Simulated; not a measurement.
# Al2O3 (R3m): further runs

The runs below take Al2O3 through relaxation of cell and atoms, with LDA, PBE, PBEsol, RPBE.

All numbers are computed with an electronic-structure code; they aren't measurements. Logs are shortened: lines on timing, memory, paths and dates and some standing lists are left out, and cuts for length are marked.

## Step 1: The structure

It takes space group R3m (No. 160, trigonal). The conventional cell has a = 3.002 Å, b = 3.002 Å, c = 17.300 Å, α = 90.00°, β = 90.00°, γ = 120.00°. Around Al (site symmetry 3m) lie 5 O at 1.73 to 1.96 Å. Around Al (site symmetry 3m) lie 6 O at 1.96 to 1.98 Å. O (site symmetry 3m) is surrounded by 4 Al at 1.96 Å. Around O (site symmetry 3m) lie 4 Al at 1.92 to 1.98 Å. O (site symmetry 3m) has 3 Al at 1.73 Å as nearest neighbours.

Measurements of this composition are mostly on another form, of space group No. 167.

## Step 2: Relaxation of cell and atoms, LDA

Contents of input.yaml:

```yaml
crystal:
  lattice:
    - [1.500843248, 0.8665122532, 5.76671378]
    - [-1.500843248, 0.8665122532, 5.76671378]
    - [0.0, -1.7330245065, 5.76671378]
  atoms:
    - { symbol: Al, position: [0.30673961, 0.30673961, 0.30673961] }
    - { symbol: Al, position: [0.80706128, 0.80706128, 0.80706128] }
    - { symbol: O, position: [0.19349481, 0.19349481, 0.19349481] }
    - { symbol: O, position: [0.41787587, 0.41787587, 0.41787587] }
    - { symbol: O, position: [0.97182741, 0.97182741, 0.97182741] }
hamiltonian:
  xc: lda
  pseudopotentials: { kind: paw }
kpoints:
  mp_grid: { grid: [10, 10, 10] }
scf:
  occupations: { method: fermi_dirac, width: 0.05 }
output:
  forces: true
  stress: true
  eigenvalues: true
relax:
  f_tol: 0.01
  max_steps: 40
  cell: { stress_tol: 0.05 }
```

Potentials or basis: built-in PAW.

Run with:

```sh
dft run input.yaml --threads 2 --pin off --max-ram 5632MiB --backend cpu --events-out ev --progress --plain --runs-dir out
```

What it wrote:

```text
Warning: RAYON_NUM_THREADS=2 ignored (pool sized by the plan → 2); use --threads N
basis.fft_grid_basis auto: the FFT boxes are laid along the combinations [[1, 0, -1], [0, 1, -1], [0, 0, 1]] of the cell's own vectors, 3.002, 3.002 and 6.021 Å long. The dense box has 24×24×45 points. Along the cell's own vectors, as sized, it would have 45×45×45, 3.52 times as many. Of the 6 symmetry operations that the crystal satisfies within crystal.symmetry.tolerance (time reversal apart; of a slab, those that keep its plane) the dense box along the cell's own vectors carries 6, and the one as laid loses 4 of those. basis.fft_grid_basis: typed keeps the cell's own vectors: state it where this run's energies or levels are differenced outside the engine with another run's, or held beside a run that keeps those vectors.
Engine: dft, aarch64-unknown-linux-gnu
Pseudopotentials: kind: paw
Pseudopotential: Al, paw, valence charge 3, recommended cutoff 420 eV (normal), Al.paw
Pseudopotential: O, paw, valence charge 6, recommended cutoff 420 eV (normal), O.paw
Functional definition: SPW92
  exchange = slater_x
  correlation = pw_c
Crystal: 5 atoms, lattice volume = 44.998 Å³
Basis set: ecut = 420 eV, 841 PW (Γ), FFT grids on a1−a3, a2−a3, a3
Bands: 17, of which v1, the nominal top of the filled ones, is band 12 counted from 1 (11 counted from 0)
Symmetry: 6 space group operations
Space group: R3m (ITA 160), of the structure as read, at distance tolerance 3.6e-5 Å
k-points: 116 of 1000 (time reversal used)
Non-local potential: Al, projectors of the file, l = 0: 2, l = 1: 2, l = 2: 1
Non-local potential: O, projectors of the file, l = 0: 2, l = 1: 2, l = 2: 1
PAW form: soft (Blöchl's): semilocal exchange-correlation on the pseudo side does not see the compensation charge
PAW frozen core: Al, regenerated for the run's functional, and the local potential with it (the file was generated under x = pbe(κ = 0.804, μ = 0.2195149727645171), c = pbe(β = 0.06672455060314922))
PAW frozen core: O, regenerated for the run's functional, and the local potential with it (the file was generated under x = pbe(κ = 0.804, μ = 0.2195149727645171), c = pbe(β = 0.06672455060314922))
PAW one-centre angular grid: Al, 110 points (default); XC on 64 Gauss nodes
PAW one-centre angular grid: O, 110 points (default); XC on 64 Gauss nodes
Initial density: superposition of atomic densities (neutral atoms: chi_scale 0, normalization atom), corrected by the library's trained network
Initial wavefunctions: pseudopotential atomic-orbital guess
Functional: x = slater, c = lda
SCF iter   1: F=—  HF=-2699.368847 eV  |F-HF|=—  |Δ(HF+E_count)|=         —  Δρ=1.53e-2  dr2=9.43e-2  ethr=1.77e-3  ⟨swp⟩=5.8  Hψ=11375  notcnv=0
preconditioner: auto → none  [insulator: Δε(μ)=4.059 eV  Ē_g=16.400 eV  σ=0.050 eV  W_gap=1.00  n_scr=10 (ndim 8)  ℏωp=27.1 eV  f_vac=0.000  D(μ)=0.00/eV (n_scr^D=0)  ε∞_Penn≈3.7]
SCF iter   2: F=—  HF=-2699.341225 eV  |F-HF|=—  |Δ(HF+E_count)|=   2.76e-2  Δρ=2.94e-3  dr2=2.76e-3  ethr=3.93e-4  ⟨swp⟩=2.9  Hψ=4436  notcnv=0  defer=112
SCF iter   3: F=—  HF=-2699.340286 eV  |F-HF|=—  |Δ(HF+E_count)|=   9.38e-4  Δρ=1.10e-3  dr2=2.79e-4  ethr=1.15e-5  ⟨swp⟩=2.0  Hψ=2915  notcnv=0  defer=116
SCF iter   4: F=—  HF=-2699.340176 eV  |F-HF|=—  |Δ(HF+E_count)|=   1.10e-4  Δρ=7.34e-5  dr2=2.40e-6  ethr=1.16e-6  ⟨swp⟩=2.0  Hψ=2900  notcnv=0  defer=116
SCF iter   5: F=—  HF=-2699.340175 eV  |F-HF|=—  |Δ(HF+E_count)|=   7.91e-7  Δρ=1.70e-5  dr2=5.75e-8  ethr=1.00e-8  ⟨swp⟩=2.0  Hψ=2826  notcnv=0  defer=116
SCF iter   6: F=-2699.340175 eV  HF=-2699.340175 eV  |F-HF|=5.06e-9  |Δ(HF+E_count)|=   8.32e-9  Δρ=5.24e-6  dr2=7.02e-9  ethr=2.40e-10  ⟨swp⟩=6.1  Hψ=9859  notcnv=0
SCF 1 converged in 6 iterations: F = -2699.340175 eV  dr2 = 7.02e-9
relax step   1: F+E_penalty+E_count = -2699.34017544 eV  Δ(F+E_penalty+E_count) = +0.000e0 eV  max|allowed force component| = 1.855e-2 eV/Å  Δτ_max = 0.0000 Å  P = -3.913 GPa  Ω = 44.998 Å³  (6 SCF iters, dr2 threshold 1.00e-7 eV, accepted)
Crystal: 5 atoms, lattice volume = 44.639 Å³
Basis set: ecut = 420 eV, 829 PW (Γ), FFT grids on a1−a3, a2−a3, a3
Initial density: handed on by an earlier stage of this run
Initial wavefunctions: those handed on with the density
iter 1 solved again at ethr=5.15e-6 eV; its pass at ethr=3.10e-3 eV (dr2=1.24e-3 eV) is discarded
SCF iter   1: F=—  HF=-2699.350114 eV  |F-HF|=—  |Δ(HF+E_count)|=         —  Δρ=1.79e-3  dr2=1.25e-3  ethr=5.15e-6  ⟨swp⟩=2.1  Hψ=11352  notcnv=0
preconditioner: auto → none  [insulator: Δε(μ)=4.295 eV  Ē_g=16.610 eV  σ=0.050 eV  W_gap=1.00  n_scr=10 (ndim 8)  ℏωp=27.2 eV  f_vac=0.000  D(μ)=0.00/eV (n_scr^D=0)  ε∞_Penn≈3.7]
SCF iter   2: F=—  HF=-2699.349711 eV  |F-HF|=—  |Δ(HF+E_count)|=   4.04e-4  Δρ=3.35e-4  dr2=4.58e-5  ethr=5.15e-6  ⟨swp⟩=2.0  Hψ=2998  notcnv=0
SCF iter   3: F=—  HF=-2699.349691 eV  |F-HF|=—  |Δ(HF+E_count)|=   2.01e-5  Δρ=1.22e-4  dr2=4.80e-6  ethr=1.91e-7  ⟨swp⟩=2.0  Hψ=3116  notcnv=0
iter 4 did not close the SCF: its close was put off for the readings that it lacked (scf_convergence_deferred on its scf_iter line)
SCF iter   4: F=-2699.349688 eV  HF=-2699.349688 eV  |F-HF|=4.23e-8  |Δ(HF+E_count)|=   2.36e-6  Δρ=1.33e-5  dr2=6.21e-8  ethr=2.00e-8  ⟨swp⟩=2.0  Hψ=3324  notcnv=0
iter 5 did not close the SCF: its close was put off for the readings that it lacked (scf_convergence_deferred on its scf_iter line)
SCF iter   5: F=-2699.349688 eV  HF=-2699.349688 eV  |F-HF|=2.04e-9  |Δ(HF+E_count)|=   1.85e-8  Δρ=3.47e-6  dr2=3.49e-9  ethr=2.59e-10  ⟨swp⟩=2.1  Hψ=2975  notcnv=0
[... 58 lines left out ...]
iter 1 solved again at ethr=1.24e-8 eV; its pass at ethr=3.10e-3 eV (dr2=2.98e-6 eV) is discarded
SCF iter   1: F=—  HF=-2699.350209 eV  |F-HF|=—  |Δ(HF+E_count)|=         —  Δρ=8.91e-6  dr2=5.09e-9  ethr=1.24e-8  ⟨swp⟩=3.2  Hψ=16995  notcnv=0
preconditioner: auto → none  [insulator: Δε(μ)=4.358 eV  Ē_g=16.699 eV  σ=0.050 eV  W_gap=1.00  n_scr=10 (ndim 8)  ℏωp=27.4 eV  f_vac=0.000  D(μ)=0.00/eV (n_scr^D=0)  ε∞_Penn≈3.7]
SCF iter   2: F=—  HF=-2699.350209 eV  |F-HF|=—  |Δ(HF+E_count)|=   1.62e-7  Δρ=3.92e-6  dr2=9.10e-10  ethr=2.12e-11  ⟨swp⟩=2.1  Hψ=3138  notcnv=0
iter 3 did not close the SCF: its close was put off for the readings that it lacked (scf_convergence_deferred on its scf_iter line)
SCF iter   3: F=-2699.350209 eV  HF=-2699.350209 eV  |F-HF|=6.37e-12  |Δ(HF+E_count)|=  1.78e-10  Δρ=8.47e-7  dr2=4.63e-11  ethr=3.79e-12  ⟨swp⟩=1.2  Hψ=2143  notcnv=0
iter 4 did not close the SCF: its close was put off for the readings that it lacked (scf_convergence_deferred on its scf_iter line)
SCF iter   4: F=-2699.350209 eV  HF=-2699.350209 eV  |F-HF|=9.09e-13  |Δ(HF+E_count)|=  9.09e-12  Δρ=5.65e-8  dr2=5.52e-13  ethr=1.00e-12  ⟨swp⟩=1.0  Hψ=1972  notcnv=0
iter 5 did not close the SCF: its close was put off for the readings that it lacked (scf_convergence_deferred on its scf_iter line)
SCF iter   5: F=-2699.350209 eV  HF=-2699.350209 eV  |F-HF|=0.00e0  |Δ(HF+E_count)|=    0.00e0  Δρ=1.47e-8  dr2=5.36e-14  ethr=1.00e-12  ⟨swp⟩=1.0  Hψ=1972  notcnv=0
iter 6 did not close the SCF: its close was put off for the readings that it lacked (scf_convergence_deferred on its scf_iter line)
SCF iter   6: F=-2699.350209 eV  HF=-2699.350209 eV  |F-HF|=0.00e0  |Δ(HF+E_count)|=  9.09e-13  Δρ=3.83e-9  dr2=4.22e-15  ethr=1.00e-12  ⟨swp⟩=1.0  Hψ=1972  notcnv=0
SCF iter   7: F=-2699.350209 eV  HF=-2699.350209 eV  |F-HF|=0.00e0  |Δ(HF+E_count)|=  9.09e-13  Δρ=8.20e-10  dr2=2.23e-16  ethr=1.00e-12  ⟨swp⟩=1.0  Hψ=4436  notcnv=0
SCF 7 converged in 7 iterations: F = -2699.350209 eV  dr2 = 2.23e-16
relax step   7: F+E_penalty+E_count = -2699.35020870 eV  Δ(F+E_penalty+E_count) = +2.309e-4 eV  max|allowed force component| = 3.203e-3 eV/Å  Δτ_max = 0.0000 Å  P = -0.006 GPa  Ω = 44.218 Å³  stress off target by 3.40e-2 GPa  SCF on the basis re-selected at this cell (its energy is not comparable with the rows above)  (7 SCF iters)
basis re-selected at this cell: Δ(F+E_penalty+E_count) = +2.309e-4 eV, ΔP = -0.005 GPa vs the last step (what re-selecting the basis moved, of the pressure what is left beyond the Pulay correction that the steps carried, after the strain that the cell walked since its last selection, with what the two solves' SCF thresholds leave and, on support functions, any second-order correction that the steps lacked; it is no measure of the basis error at this ecutwfc). This SCF's stress stands 3.40e-2 GPa from its target on what of the cell is left free (relax.cell.stress_tol is 5.00e-2 GPa) and its largest allowed force component is 3.20e-3 eV/Å (relax.f_tol is 1.00e-2 eV/Å): within both
SCF converged after 7 iterations
Free energy (F): -2699.350209 eV
Harris-Foulkes:  -2699.350209 eV  (|F-HF|=0.00e0)
Internal energy: -2699.350209 eV  (E = F + TS)
E sigma→0 (E₀):  -2699.350209 eV
Fermi energy:    9.929427 eV
--- Per-component energies (eV) ---
  E_band       = 16.915944
  E_kinetic    = 587.963770
  E_local      = -1025.222206  (includes V_loc(G=0)·N_el)
  E_nonlocal   = 170.112831
  E_hartree    = 375.322987
  E_xc         = -301.586094
  E_vxc        = -345.370765  (∫ρ·V_xc dr)
  E_paw        = -1330.526738  (= ΣΔE_a)
  E_vpaw       = -121.221447  (= ΣTr[D̂ρ^β])
  E_aug_tail   = 0.007788  (compensation charges beyond the density's cutoff)
  E_ewald      = -1175.824743
  E_core_change = 0.402198  (= ΣΔE_core)
  E_smearing   = -0.000000  (= −TS)
  E_closure    = -0.000000  (closes the sum)
  Σ components = -2699.350209   (vs F -2699.350209, Δ=0.00e0)
--- Forces (eV/Å), atoms counted from 1 ---
  atom   1  Al     0.00000000     0.00000000    -0.00010009
  atom   2  Al     0.00000000    -0.00000000     0.00190417
  atom   3  O      0.00000000     0.00000000    -0.00033325
  atom   4  O      0.00000000     0.00000000    -0.00321140
  atom   5  O     -0.00000000    -0.00000000     0.00169729
  max |Σ_I F_I| component: 4.33e-5 eV/Å
--- Stress (GPa, compression-positive) ---
        0.007450       0.000000      -0.000000
        0.000000       0.007450       0.000000
       -0.000000       0.000000      -0.033982
  P = ⅓ Tr σ = -0.0064 GPa (-0.064 kbar)
--- Band table (eV; the first three rows and the last of 116) ---
  k-point 0: bands = ["-11.9852", "-10.1472", "-8.9875", "2.6055", "3.1865", "3.8046", "3.8046", "5.7341", "5.7341", "6.6653", "6.6653", "7.7411", "12.0992", "15.3544", "15.5636", "20.0882", "20.0882"]
  k-point 1: bands = ["-11.8749", "-10.0885", "-8.9407", "2.3315", "3.0965", "3.7386", "3.8088", "5.5551", "5.6089", "6.2846", "6.6747", "7.5979", "12.6561", "15.6578", "15.8200", "19.7282", "20.3998"]
  k-point 2: bands = ["-11.5651", "-9.9254", "-8.8319", "1.7030", "2.7515", "3.5747", "3.7059", "4.9581", "5.3228", "5.9143", "6.6661", "7.2534", "13.7364", "15.9205", "16.6446", "19.0985", "19.8255"]
  k-point 115: bands = ["-11.6860", "-10.8809", "-8.4686", "1.5056", "3.7872", "3.7872", "5.5352", "5.8144", "5.8144", "5.9424", "6.5990", "6.5990", "13.5216", "14.2722", "15.2900", "20.0147", "20.0147"]
--- Relaxed structure (5 steps of the walk, 5 accepted, 2 SCFs on fresh bases) ---
  F+E_penalty+E_count = -2699.35020870 eV   max|allowed force component| = 3.203e-3 eV/Å   (the final SCF, on the basis selected at the relaxed cell)
  cell:  # Å, volume = 44.2177 Å³
    - [1.494062318066485, 0.8625972815052342, 5.718309193833833]
    - [-1.494062318066485, 0.8625972815052342, 5.718309193833833]
    - [5.795322321404771e-19, -1.725194563060048, 5.718309193826354]
  atoms:
    - { symbol: Al, position: [0.306656739063521, 0.306656739063521, 0.306656739063521] }
    - { symbol: Al, position: [0.8070173521012622, 0.8070173521012622, 0.8070173521012624] }
    - { symbol: O, position: [0.19356868285301454, 0.19356868285301454, 0.19356868285301454] }
    - { symbol: O, position: [0.4178970316966438, 0.4178970316966438, 0.4178970316966438] }
    - { symbol: O, position: [0.9718591742855589, 0.9718591742855589, 0.9718591742855588] }
```

Wall time 35 s (2 threads of Arm Neoverse V1, shared host); peak memory 0.39 GiB.

What came out:

```
Free energy                            : -2699.3502 eV
Relaxed volume                         : 8.84 Å³/atom
Relaxed cell                           : a = 5.973 Å, b = 5.973 Å, c = 5.973 Å, α = 28.97°, β = 28.97°, γ = 28.97°
Space group after relaxing (to 0.05 Å) : R3m (No. 160)
Energy gained by relaxing              : 2.0 meV/atom
Ionic steps                            : 7
Pressure after relaxing                : 0.0 GPa
Largest force after relaxing           : 0.003 eV/Å
Band gap on the k mesh                 : 4.36 eV, direct
```

Forces in eV/Å, atoms in the order of the input:
```
Al   0.000  0.000  0.000
Al   0.000  0.000  0.002
O    0.000  0.000  0.000
O    0.000  0.000 -0.003
O    0.000  0.000  0.002
```

Step by step:
| step | energy change (eV) | largest force (eV/Å) | volume (Å³) |
| --- | --- | --- | --- |
| 1 | 0.0000 | 0.0186 | 45.00 |
| 2 | -0.0095 | 0.0320 | 44.64 |
| 3 | -0.0150 | 0.0141 | 44.24 |
| 4 | -0.0149 | 0.0069 | 44.25 |
| 5 | -0.0100 | 0.0068 | 44.25 |
| 6 | -0.0103 | 0.0032 | 44.22 |
| 7 | -0.0100 | 0.0032 | 44.22 |

Final structure:
```xyz
5
Lattice="1.4941 0.8626 5.7183 -1.4941 0.8626 5.7183 0.0000 -1.7252 5.7183" Properties=species:S:1:pos:R:3 pbc="T T T"
Al    0.0000    0.0000    5.2607
Al    0.0000    0.0000   13.8443
O     0.0000    0.0000    3.3207
O     0.0000    0.0000    7.1690
O     0.0000    0.0000   16.6722
```

Caveat: the plane-wave basis is chosen anew once the cell has moved, so the energies of steps on either side of that aren't comparable; the pressure holds a Pulay correction of +1.2 GPa for the finite cutoff; the PAW data sets come from PBE, with cores solved anew for the run's functional, which leaves a small shift of forces and pressure. As with any semilocal functional, this LDA gap is likely too small.

## Step 3: Relaxation of cell and atoms, PBE

input.yaml: that of step 2 with these lines changed.

```diff
@@ -12,3 +12,3 @@
 hamiltonian:
-  xc: lda
+  xc: pbe
   pseudopotentials: { kind: paw }
```

Potentials or basis: built-in PAW.

Run with:

```sh
dft run input.yaml --threads 2 --pin off --max-ram 5632MiB --backend cpu --events-out ev --progress --plain --runs-dir out
```

What it wrote:

```text
Warning: RAYON_NUM_THREADS=2 ignored (pool sized by the plan → 2); use --threads N
basis.fft_grid_basis auto: the FFT boxes are laid along the combinations [[1, 0, -1], [0, 1, -1], [0, 0, 1]] of the cell's own vectors, 3.002, 3.002 and 6.021 Å long. The dense box has 24×24×45 points. Along the cell's own vectors, as sized, it would have 45×45×45, 3.52 times as many. Of the 6 symmetry operations that the crystal satisfies within crystal.symmetry.tolerance (time reversal apart; of a slab, those that keep its plane) the dense box along the cell's own vectors carries 6, and the one as laid loses 4 of those. basis.fft_grid_basis: typed keeps the cell's own vectors: state it where this run's energies or levels are differenced outside the engine with another run's, or held beside a run that keeps those vectors.
[... 4 set-up lines as earlier in the session ...]
Functional definition: PBE
  parameter kappa = 0.804
  parameter beta = 0.06672455060314922
  exchange = pbe_x(kappa = kappa, mu = beta*pi^2/3)
  correlation = pbe_c(beta = beta)
Crystal: 5 atoms, lattice volume = 44.998 Å³
Basis set: ecut = 420 eV, 841 PW (Γ), FFT grids on a1−a3, a2−a3, a3, exchange–correlation on 48×48×90 points (8 copies of the dense FFT grid, shifted against one another)
Bands: 17, of which v1, the nominal top of the filled ones, is band 12 counted from 1 (11 counted from 0)
[... 2 set-up lines as earlier in the session ...]
k-points: 116 of 1000 (time reversal used)
[... 3 set-up lines as earlier in the session ...]
[... 138 lines left out ...]
  atom   4  O     -0.00000000     0.00000000    -0.00051366
  atom   5  O      0.00000000    -0.00000000     0.00011173
  max |Σ_I F_I| component: 1.82e-5 eV/Å
--- Stress (GPa, compression-positive) ---
        0.019771       0.000000      -0.000000
        0.000000       0.019771       0.000000
       -0.000000       0.000000       0.010212
  P = ⅓ Tr σ = 0.0166 GPa (0.166 kbar)
--- Band table (eV; the first three rows and the last of 116) ---
  k-point 0: bands = ["-12.1827", "-10.4824", "-9.3624", "2.5239", "3.0916", "3.6121", "3.6121", "5.6163", "5.6163", "6.4571", "6.4571", "7.4169", "11.4245", "14.8975", "15.0719", "19.7158", "19.7158"]
  k-point 1: bands = ["-12.0862", "-10.4272", "-9.3247", "2.2536", "3.0238", "3.5503", "3.6297", "5.4257", "5.4968", "6.0881", "6.4665", "7.2860", "11.9989", "15.1135", "15.4097", "19.2938", "20.0165"]
  k-point 2: bands = ["-11.8180", "-10.2735", "-9.2375", "1.6402", "2.7444", "3.3955", "3.5513", "4.8142", "5.2231", "5.7403", "6.4586", "6.9702", "13.1436", "15.3833", "16.2342", "18.6117", "19.4081"]
  k-point 115: bands = ["-11.9654", "-11.0407", "-8.9656", "1.5693", "3.5994", "3.5994", "5.3024", "5.6148", "5.6835", "5.6835", "6.4005", "6.4005", "12.9490", "13.5860", "14.9676", "19.6546", "19.6546"]
--- Relaxed structure (6 steps of the walk, 6 accepted, 2 SCFs on fresh bases) ---
  F+E_penalty+E_count = -2784.34951830 eV   max|allowed force component| = 1.442e-3 eV/Å   (the final SCF, on the basis selected at the relaxed cell)
  cell:  # Å, volume = 46.5424 Å³
    - [1.5173805842471495, 0.8760600887613378, 5.835374106017132]
    - [-1.5173805842471495, 0.8760600887613378, 5.835374106017132]
    - [-1.4133635801739528e-18, -1.7521201775732704, 5.835374106009536]
  atoms:
    - { symbol: Al, position: [0.30681022647941997, 0.30681022647941997, 0.30681022647942] }
    - { symbol: Al, position: [0.8070505950248955, 0.8070505950248955, 0.8070505950248955] }
    - { symbol: O, position: [0.19346136696126937, 0.19346136696126937, 0.19346136696126934] }
    - { symbol: O, position: [0.4178723645047308, 0.4178723645047308, 0.4178723645047308] }
    - { symbol: O, position: [0.9718044270296842, 0.9718044270296842, 0.9718044270296843] }
```

Run time: 40 s. Hardware: 2 threads of Arm Neoverse V1, shared host; peak memory 0.4 GiB.

What came out:

| Item | Value |
| --- | --- |
| Free energy | -2784.3495 eV |
| Relaxed volume | 9.31 Å³/atom |
| Relaxed cell | a = 6.093 Å, b = 6.093 Å, c = 6.093 Å, α = 28.84°, β = 28.84°, γ = 28.84° |
| Space group after relaxing (to 0.05 Å) | R3m (No. 160) |
| Energy gained by relaxing | 7.2 meV/atom |
| Ionic steps | 8 |
| Pressure after relaxing | 0.0 GPa |
| Band gap on the k mesh | 4.01 eV, direct |

Step by step:
```tsv
step	energy change (eV)	largest force (eV/Å)	volume (Å³)
1	0.0000	0.0782	45.00
2	-0.0208	0.0248	45.67
3	-0.0268	0.0259	46.44
4	-0.0267	0.0040	46.47
5	-0.0267	0.0018	46.46
6	-0.0360	0.0018	46.46
7	-0.0357	0.0014	46.54
8	-0.0360	0.0014	46.54
```

Final structure:
```yaml
crystal:
  lattice:
    - [1.51738, 0.87606, 5.83537]
    - [-1.51738, 0.87606, 5.83537]
    - [0.00000, -1.75212, 5.83537]
  atoms:
    - { symbol: Al, position: [0.30681, 0.30681, 0.30681] }
    - { symbol: Al, position: [0.80705, 0.80705, 0.80705] }
    - { symbol: O, position: [0.19346, 0.19346, 0.19346] }
    - { symbol: O, position: [0.41787, 0.41787, 0.41787] }
    - { symbol: O, position: [0.97180, 0.97180, 0.97180] }
```

Caveat: the plane-wave basis is chosen anew once the cell has moved, so the energies of steps on either side of that aren't comparable; the pressure holds a Pulay correction of +0.8 GPa for the finite cutoff. A k mesh can miss the band edges.

(Continued in part 2 of 2.)
